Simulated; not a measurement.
## B on a Ga site in GaAs

Level of theory: PBE, no spin polarisation, scalar-relativistic; plane waves to 420 eV (PAW set soft_2), k-mesh 3×3×3.

The relaxed host crystal (Kohn–Sham gap 0.16 eV on this mesh):

```xyz
2
Lattice="0.0000 2.8730 2.8730 2.8730 0.0000 2.8730 2.8730 2.8730 0.0000" Properties=species:S:1:pos:R:3 pbc="T T T"
Ga    0.0000    0.0000    0.0000
As    1.4365    1.4365    1.4365
```

Supercell of 32 atoms, rows of the matrix [[1,1,-3],[1,1,1],[1,-3,1]] times the cell vectors; B on a Ga site at (0.000, 0.000, 0.000) in fractions of the cell above. Atoms are relaxed at the host's cell.

Q: How does the lattice relax around the defect?

A: Distances from the B atom (Å), by shell of the perfect crystal:

```
shell  perfect crystal  relaxed, charge 0
 4 As             2.49               2.19
```

| charge | gap of the cell on the mesh (eV) |
| --- | --- |
| 0 | 0.05 |

Formation energy of the neutral defect: 1.65 eV, taking atoms from and to the elements' standard states (no corrections for gases), so it belongs to those chemical potentials alone.

Caveats: small supercell, so energies and levels can be off by tenths of an eV; the atoms kept the symmetry of the start, so a distorted state could lie lower.

Wall times, where recorded: PBE cell relaxation (2 atoms), 2.4 s; PBE single point (32 atoms), 14 s; PBE relaxation (32 atoms), 1.7 min. They ran on 8 threads of Arm Neoverse V2. This isn't a like-for-like benchmark. The machines were shared, so the times are rough. The program was a development build.
